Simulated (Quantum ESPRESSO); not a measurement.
TaSe2:

```
CELL_PARAMETERS angstrom
1.71850 0.99218 6.40333
-1.71850 0.99218 6.40333
0.00000 -1.98435 6.40333
ATOMIC_POSITIONS crystal
Ta 0.00000 0.00000 0.00000
Se 0.75000 0.75000 0.75000
Se 0.25000 0.25000 0.25000
```

Measurements of this composition are mostly on another form, of space group No. 194.

| Item | Value |
| --- | --- |
| Program | Quantum ESPRESSO 7.5 |
| Task | Wannier functions |
| Functional | LDA |
| Potentials or basis | PseudoDojo 0.4.1 SR LDA standard |
| Cutoff | 1170 eV |
| Density cutoff | 4680 eV |
| k mesh | 7 × 7 × 7 |
| Occupations | fermi-dirac, width 0.05 eV |
| Spin | no spin polarisation |
| Form of the LDA correlation | PW92 |
| Mixing beta | 0.5 |
| Most SCF iterations | 120 |
| SCF threshold | 6e-10 Ry |
| k mesh for the Wannier functions | 4 × 4 × 4 |
| Projections | Ta spd, Se sp |

Start: atomic projections with disentanglement, frozen window up to 3.0 eV over the reference level; the lowest 14 bands are left out. The reference level is the Fermi level, or the middle of the gap.

Q: With atomic projections with disentanglement, how many functions result, how localised are they, and how well do they interpolate the bands?

A: 17 functions with spreads from 1.07 to 1.89 Å², 24.4 Å² in all; they miss the direct bands by 27 meV (root mean square).

Wannier functions:
```
function  nearest atom  distance (Å)  spread (Å²)  on-site energy from the reference level (eV)
       1          1 Ta          0.93         1.71                                          2.45
       2          1 Ta          0.88         1.81                                          2.57
       3          1 Ta          0.87         1.88                                          2.73
       4          1 Ta          0.90         1.86                                          2.72
       5          1 Ta          0.89         1.86                                          2.67
       6          1 Ta          0.08         1.42                                          0.79
       7          1 Ta          0.10         1.44                                          0.83
       8          1 Ta          0.88         1.89                                          2.76
       9          1 Ta          0.84         1.79                                          2.35
      10          2 Se          0.48         1.14                                         -3.80
      11          2 Se          0.66         1.07                                         -2.24
      12          2 Se          0.66         1.07                                         -2.23
      13          2 Se          0.66         1.07                                         -2.24
      14          3 Se          0.48         1.14                                         -3.80
      15          3 Se          0.66         1.07                                         -2.23
      16          3 Se          0.66         1.07                                         -2.22
      17          3 Se          0.66         1.07                                         -2.22
```

Parts of the spread (Å²): invariant 19.83, diagonal 0.024, off-diagonal 4.50, total 24.35. Against the direct bands the interpolation misses by 27 meV (root mean square) and 123 meV at most, for states up to 1 eV over the reference level.

Caveat: the k mesh is coarse; spin-orbit coupling is left out, which moves the levels of the heavy elements; the Wannier minimisation didn't converge.

Time and hardware: the Quantum ESPRESSO run behind this (3 atoms in its input) needed 38 min of wall time on one thread of Arm Neoverse V1. The host was shared, so the time is rough.
